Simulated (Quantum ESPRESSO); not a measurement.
# WO3 (Pm-3m) in Quantum ESPRESSO: equation of state

Aim: energy against volume of WO3 in PBE, for its equilibrium volume and stiffness.

All numbers are computed with Quantum ESPRESSO 7.5; they aren't measurements. Logs are shortened: lines on timing, memory, paths and dates and some standing lists are left out, and cuts for length are marked.

## 1. The crystal as given

The structure is cubic, space group Pm-3m (No. 221). The conventional cell has a = 3.806 Å, b = 3.806 Å, c = 3.806 Å, α = 90.00°, β = 90.00°, γ = 90.00°. Around W (site symmetry m-3m) lie 6 O at 1.90 Å. Around O (site symmetry 4/mmm) lie 2 W at 1.90 Å.

The cell comes from a database or a generator and needn't be the stable form of this composition.

## 2. Single point, PBE, 12.96 Å³/atom

File pw.in:

```
&CONTROL
  calculation = 'scf'
  prefix = 'pwscf'
  outdir = './tmp'
  pseudo_dir = './pseudo'
  tprnfor = .true.
  tstress = .true.
  disk_io = 'nowf'
/
&SYSTEM
  ibrav = 0
  nat = 4
  ntyp = 2
  ecutwfc = 55
  ecutrho = 440
  nbnd = 24
  occupations = 'smearing'
  smearing = 'fd'
  degauss = 0.00367493
/
&ELECTRONS
  conv_thr = 8d-10
  electron_maxstep = 120
  mixing_beta = 0.5
/
ATOMIC_SPECIES
W    183.8400 W_pbe_v1.2.uspp.F.UPF
O     15.9990 O.pbe-n-kjpaw_psl.0.1.UPF
CELL_PARAMETERS angstrom
   3.7285053000    0.0000000000    0.0000000000
   0.0000000000    3.7285053000    0.0000000000
   0.0000000000    0.0000000000    3.7285053000
ATOMIC_POSITIONS crystal
W      0.0000000000    0.0000000000    0.0000000000
O      0.5000000000    0.0000000000    0.0000000000
O      0.0000000000    0.5000000000    0.0000000000
O      0.0000000000    0.0000000000    0.5000000000
K_POINTS automatic
7 7 7 0 0 0
```

Potentials or basis: SSSP 1.3 efficiency PBE.

Launch:

```bash
OMP_NUM_THREADS=1 pw.x -in pw.in > pw.out
```

pw.out:

```text
This program is part of the open-source Quantum ESPRESSO suite
     for quantum simulation of materials; please cite
         "P. Giannozzi et al., J. Phys.:Condens. Matter 21 395502 (2009);
         "P. Giannozzi et al., J. Phys.:Condens. Matter 29 465901 (2017);
         "P. Giannozzi et al., J. Chem. Phys. 152 154105 (2020);
     in publications or presentations arising from this work. More details at

     file O.pbe-n-kjpaw_psl.0.1.UPF: wavefunction(s)  2P renormalized
     Message from routine setup:
     using ibrav=0 with symmetry is DISCOURAGED, use correct ibrav instead

     G-vector sticks info
     --------------------
     sticks:   dense  smooth     PW     G-vecs:    dense   smooth      PW
     Sum        1741     869    261                54531    19309    3119

     Using Slab Decomposition

     bravais-lattice index     =            0
     lattice parameter (alat)  =       7.0459  a.u.
     unit-cell volume          =     349.7848 (a.u.)^3
     number of atoms/cell      =            4
     number of atomic types    =            2
     number of electrons       =        32.00
     number of Kohn-Sham states=           24
     kinetic-energy cutoff     =      55.0000  Ry
     charge density cutoff     =     440.0000  Ry
     scf convergence threshold =      8.0E-10
     mixing beta               =       0.5000
     number of iterations used =            8  plain     mixing
     Exchange-correlation= SLA  PW   PBX  PBC
                           (   1   4   3   4   0   0   0)

     celldm(1)=   7.045854  celldm(2)=   0.000000  celldm(3)=   0.000000
     celldm(4)=   0.000000  celldm(5)=   0.000000  celldm(6)=   0.000000

     crystal axes: (cart. coord. in units of alat)
               a(1) = (   1.000000   0.000000   0.000000 )
               a(2) = (   0.000000   1.000000   0.000000 )
               a(3) = (   0.000000   0.000000   1.000000 )

     reciprocal axes: (cart. coord. in units 2 pi/alat)
               b(1) = (  1.000000  0.000000  0.000000 )
               b(2) = (  0.000000  1.000000  0.000000 )
               b(3) = (  0.000000  0.000000  1.000000 )

     PseudoPot. # 1 for W  read from file:
     W_pbe_v1.2.uspp.F.UPF
     Pseudo is Ultrasoft + core correction, Zval = 14.0
     Generated by new atomic code, or converted to UPF format
     Using radial grid of  923 points,  8 beta functions with:
                l(1) =   0
                l(2) =   0
                l(3) =   0
                l(4) =   1
                l(5) =   1
                l(6) =   2
                l(7) =   2
                l(8) =   3
     Q(r) pseudized with  6 coefficients,  rinner =    1.350   1.350   1.350
                                                       1.350   1.350   1.350
                                                       1.350

     PseudoPot. # 2 for O  read from file:
     O.pbe-n-kjpaw_psl.0.1.UPF
     Pseudo is Projector augmented-wave + core cor, Zval =  6.0
     Generated using "atomic" code by A. Dal Corso  v.5.0.99 svn rev. 10869
     Shape of augmentation charge: BESSEL
     Using radial grid of 1095 points,  4 beta functions with:
                l(1) =   0
                l(2) =   0
                l(3) =   1
                l(4) =   1
     Q(r) pseudized with 0 coefficients

     atomic species   valence    mass     pseudopotential
     W                14.00   183.84000     W ( 1.00)
     O                 6.00    15.99900     O ( 1.00)

     48 Sym. Ops., with inversion, found

   Cartesian axes

     site n.     atom                  positions (alat units)
         1        W      tau(   1) = (   0.0000000   0.0000000   0.0000000  )
         2        O      tau(   2) = (   0.5000000   0.0000000   0.0000000  )
         3        O      tau(   3) = (   0.0000000   0.5000000   0.0000000  )
         4        O      tau(   4) = (   0.0000000   0.0000000   0.5000000  )

     number of k points=    20  Fermi-Dirac smearing, width (Ry)=  0.0037
                       cart. coord. in units 2pi/alat
        k(    1) = (   0.0000000   0.0000000   0.0000000), wk =   0.0058309
        k(    2) = (   0.0000000   0.0000000   0.1428571), wk =   0.0349854
        k(    3) = (   0.0000000   0.0000000   0.2857143), wk =   0.0349854
        k(    4) = (   0.0000000   0.0000000   0.4285714), wk =   0.0349854
        k(    5) = (   0.0000000   0.1428571   0.1428571), wk =   0.0699708
        k(    6) = (   0.0000000   0.1428571   0.2857143), wk =   0.1399417
[... 12 lines left out ...]
        k(   19) = (   0.2857143   0.4285714   0.4285714), wk =   0.1399417
        k(   20) = (   0.4285714   0.4285714   0.4285714), wk =   0.0466472

     Dense  grid:    54531 G-vectors     FFT dimensions: (  48,  48,  48)

     Smooth grid:    19309 G-vectors     FFT dimensions: (  36,  36,  36)

     Initial potential from superposition of free atoms

     starting charge      31.8997, renormalised to      32.0000

     negative rho (up, down):  6.496E-02 0.000E+00
     Starting wfcs are   25 randomized atomic wfcs

     Self-consistent Calculation

     iteration #  1     ecut=    55.00 Ry     beta= 0.50
     Davidson diagonalization with overlap
     ethr =  1.00E-02,  avg # of iterations =  5.0

     negative rho (up, down):  6.478E-02 0.000E+00

     total energy              =    -283.64356850 Ry
     estimated scf accuracy    <       1.68715153 Ry

     iteration #  2     ecut=    55.00 Ry     beta= 0.50
     Davidson diagonalization with overlap
     ethr =  5.27E-03,  avg # of iterations =  2.0
[... 87 lines left out ...]
     iteration # 12     ecut=    55.00 Ry     beta= 0.50
     Davidson diagonalization with overlap
     ethr =  9.93E-12,  avg # of iterations =  3.7

     negative rho (up, down):  6.787E-02 0.000E+00

     End of self-consistent calculation

          k = 0.0000 0.0000 0.0000 (  2469 PWs)   bands (ev):

   -67.5795 -31.8909 -31.8909 -31.8909 -11.7931 -10.9867 -10.9867   3.8280
     3.8280   3.8280   5.6660   5.6660   5.6660   5.9091   5.9091   5.9091
     7.6844   7.6844   7.6844  13.3296  13.3296  13.8896  21.5377  21.5377

          k = 0.0000 0.0000 0.1429 (  2421 PWs)   bands (ev):

   -67.5794 -31.9102 -31.8899 -31.8899 -11.6898 -10.9819 -10.8071   3.1650
     3.7631   3.7631   5.0925   5.0925   5.2380   5.6017   5.8446   5.8446
     7.6964   8.6631   8.6631  13.3323  14.1458  14.5075  20.9727  21.8771
[... 103 lines left out ...]
          k = 0.4286 0.4286 0.4286 (  2398 PWs)   bands (ev):

   -67.5772 -31.9776 -31.9775 -31.9775  -9.5482  -9.4954  -9.4954  -0.3136
    -0.3136   0.4766   1.2742   1.2968   1.2968   6.8377   6.8377   6.8772
    12.7494  12.8116  12.8116  16.1955  20.3063  20.3063  20.6295  21.2911

     the Fermi energy is     7.3160 ev

!    total energy              =    -284.31127188 Ry
     estimated scf accuracy    <          5.0E-11 Ry
     smearing contrib. (-TS)   =      -0.00000315 Ry
     internal energy E=F+TS    =    -284.31126873 Ry

     The total energy is F=E-TS. E is the sum of the following terms:
     one-electron contribution =    -117.33022799 Ry
     hartree contribution      =      72.32164189 Ry
     xc contribution           =     -63.62845250 Ry
     ewald contribution        =    -147.13801694 Ry
     one-center paw contrib.   =     -28.53621319 Ry

     convergence has been achieved in  12 iterations

     negative rho (up, down):  6.787E-02 0.000E+00

     Forces acting on atoms (cartesian axes, Ry/au):

     atom    1 type  1   force =     0.00000000    0.00000000    0.00000000
     atom    2 type  2   force =     0.00000000    0.00000000    0.00000000
     atom    3 type  2   force =     0.00000000    0.00000000    0.00000000
     atom    4 type  2   force =     0.00000000    0.00000000    0.00000000

     Total force =     0.000000     Total SCF correction =     0.000000

     Computing stress (Cartesian axis) and pressure

     negative rho (up, down):  6.787E-02 0.000E+00
          total   stress  (Ry/bohr**3)                   (kbar)     P=      231.73
   0.00157529   0.00000000   0.00000000          231.73        0.00        0.00
   0.00000000   0.00157529   0.00000000            0.00      231.73        0.00
   0.00000000   0.00000000   0.00157529            0.00        0.00      231.73

=------------------------------------------------------------------------------=
   JOB DONE.
=------------------------------------------------------------------------------=
```

Wall time 37 s (1 thread of Arm Neoverse V1, shared host); peak memory 0.42 GiB.

What came out:

```yaml
Free_energy: -3868.2519 eV
Pressure: 23.2 GPa
Band_gap_on_the_k_mesh: 0.81 eV, indirect (least direct gap 1.78 eV)
```

Caveat: spin-orbit coupling is left out, which moves the levels of the heavy elements; an odd mesh through Γ misses points on the zone boundary, where band edges often lie.

## 3. Single point, PBE, 13.23 Å³/atom

Edit pw.in of step 2 so:

```diff
@@ -29,5 +29,5 @@
 CELL_PARAMETERS angstrom
-   3.7285053000    0.0000000000    0.0000000000
-   0.0000000000    3.7285053000    0.0000000000
-   0.0000000000    0.0000000000    3.7285053000
+   3.7547632447    0.0000000000    0.0000000000
+   0.0000000000    3.7547632447    0.0000000000
+   0.0000000000    0.0000000000    3.7547632447
 ATOMIC_POSITIONS crystal
```

Potentials or basis: SSSP 1.3 efficiency PBE.

Launch:

```bash
OMP_NUM_THREADS=1 pw.x -in pw.in > pw.out
```

It took 40 s on 1 thread of Arm Neoverse V1, shared host; peak memory 0.43 GiB.

It converged, with:

- Free energy: -3868.3894 eV
- Pressure: 16.4 GPa
- Band gap on the k mesh: 0.78 eV, indirect (least direct gap 1.75 eV)

Caveat: spin-orbit coupling is left out, which moves the levels of the heavy elements; an odd mesh through Γ misses points on the zone boundary, where band edges often lie.

## 4. Single point, PBE, 13.51 Å³/atom

Edit pw.in of step 3 so:

```diff
@@ -29,5 +29,5 @@
 CELL_PARAMETERS angstrom
-   3.7547632447    0.0000000000    0.0000000000
-   0.0000000000    3.7547632447    0.0000000000
-   0.0000000000    0.0000000000    3.7547632447
+   3.7806589820    0.0000000000    0.0000000000
+   0.0000000000    3.7806589820    0.0000000000
+   0.0000000000    0.0000000000    3.7806589820
 ATOMIC_POSITIONS crystal
```

Launch:

```bash
OMP_NUM_THREADS=1 pw.x -in pw.in > pw.out
```

Run time: 36 s. Hardware: 1 thread of Arm Neoverse V1, shared host; peak memory 0.44 GiB.

The run converged. Its results:

```yaml
Free_energy: -3868.4829 eV
Pressure: 10.4 GPa
Band_gap_on_the_k_mesh: 0.74 eV, indirect (least direct gap 1.71 eV)
```

Caveat: spin-orbit coupling is left out, which moves the levels of the heavy elements; an odd mesh through Γ misses points on the zone boundary, where band edges often lie.

## 5. Single point, PBE, 13.79 Å³/atom

Edit pw.in of step 4 so:

```diff
@@ -29,5 +29,5 @@
 CELL_PARAMETERS angstrom
-   3.7806589820    0.0000000000    0.0000000000
-   0.0000000000    3.7806589820    0.0000000000
-   0.0000000000    0.0000000000    3.7806589820
+   3.8062047500    0.0000000000    0.0000000000
+   0.0000000000    3.8062047500    0.0000000000
+   0.0000000000    0.0000000000    3.8062047500
 ATOMIC_POSITIONS crystal
```

Launch:

```bash
OMP_NUM_THREADS=1 pw.x -in pw.in > pw.out
```

Wall time 43 s (1 thread of Arm Neoverse V1, shared host); peak memory 0.45 GiB.

It converged, with:

```
Free energy            : -3868.5370 eV
Pressure               : 5.0 GPa
Band gap on the k mesh : 0.71 eV, indirect (least direct gap 1.68 eV)
```

Caveat: spin-orbit coupling is left out, which moves the levels of the heavy elements; an odd mesh through Γ misses points on the zone boundary, where band edges often lie.

## 6. Single point, PBE, 14.06 Å³/atom

Edit pw.in of step 5 so:

```diff
@@ -29,5 +29,5 @@
 CELL_PARAMETERS angstrom
-   3.8062047500    0.0000000000    0.0000000000
-   0.0000000000    3.8062047500    0.0000000000
-   0.0000000000    0.0000000000    3.8062047500
+   3.8314121386    0.0000000000    0.0000000000
+   0.0000000000    3.8314121386    0.0000000000
+   0.0000000000    0.0000000000    3.8314121386
 ATOMIC_POSITIONS crystal
```

Potentials or basis: SSSP 1.3 efficiency PBE.

Launch:

```bash
OMP_NUM_THREADS=1 pw.x -in pw.in > pw.out
```

It took 42 s on 1 thread of Arm Neoverse V1, shared host; peak memory 0.45 GiB.

It converged, with:

```
Free energy            : -3868.5557 eV
Pressure               : 0.1 GPa
Band gap on the k mesh : 0.68 eV, indirect (least direct gap 1.64 eV)
```

Caveat: spin-orbit coupling is left out, which moves the levels of the heavy elements; an odd mesh through Γ misses points on the zone boundary, where band edges often lie.

## 7. Single point, PBE, 14.34 Å³/atom

Edit pw.in of step 6 so:

```diff
@@ -29,5 +29,5 @@
 CELL_PARAMETERS angstrom
-   3.8314121386    0.0000000000    0.0000000000
-   0.0000000000    3.8314121386    0.0000000000
-   0.0000000000    0.0000000000    3.8314121386
+   3.8562921353    0.0000000000    0.0000000000
+   0.0000000000    3.8562921353    0.0000000000
+   0.0000000000    0.0000000000    3.8562921353
 ATOMIC_POSITIONS crystal
```

Launch:

```bash
OMP_NUM_THREADS=1 pw.x -in pw.in > pw.out
```

Wall time 42 s (1 thread of Arm Neoverse V1, shared host); peak memory 0.46 GiB.

Results (log left out):

```yaml
Free_energy: -3868.5426 eV
Pressure: -4.2 GPa
Band_gap_on_the_k_mesh: 0.65 eV, indirect (least direct gap 1.61 eV)
```

Caveat: spin-orbit coupling is left out, which moves the levels of the heavy elements; an odd mesh through Γ misses points on the zone boundary, where band edges often lie.

## 8. Single point, PBE, 14.61 Å³/atom

Edit pw.in of step 7 so:

```diff
@@ -29,5 +29,5 @@
 CELL_PARAMETERS angstrom
-   3.8562921353    0.0000000000    0.0000000000
-   0.0000000000    3.8562921353    0.0000000000
-   0.0000000000    0.0000000000    3.8562921353
+   3.8808551679    0.0000000000    0.0000000000
+   0.0000000000    3.8808551679    0.0000000000
+   0.0000000000    0.0000000000    3.8808551679
 ATOMIC_POSITIONS crystal
```

Launch:

```bash
OMP_NUM_THREADS=1 pw.x -in pw.in > pw.out
```

It took 44 s on 1 thread of Arm Neoverse V1, shared host; peak memory 0.47 GiB.

Results (log left out):

```yaml
Free_energy: -3868.5012 eV
Pressure: -8.1 GPa
Band_gap_on_the_k_mesh: 0.63 eV, indirect (least direct gap 1.57 eV)
```

Caveat: spin-orbit coupling is left out, which moves the levels of the heavy elements; an odd mesh through Γ misses points on the zone boundary, where band edges often lie.

## 9. Equation of state, PBE

Potentials or basis: SSSP 1.3 efficiency PBE.

No new run: the results of the series are fitted here.

Results:

- Equilibrium volume: 14.08 Å³/atom
- Bulk modulus: 233 GPa
- Pressure derivative of the bulk modulus: 4.5

Energy against volume, from the lowest point:
| volume (Å³/atom) | energy (meV/atom) |
| --- | --- |
| 12.958 | 75.95 |
| 13.234 | 41.57 |
| 13.510 | 18.21 |
| 13.785 | 4.68 |
| 14.061 | 0.00 |
| 14.337 | 3.27 |
| 14.612 | 13.64 |

The run has no spin-orbit coupling, so splittings on W are missing.
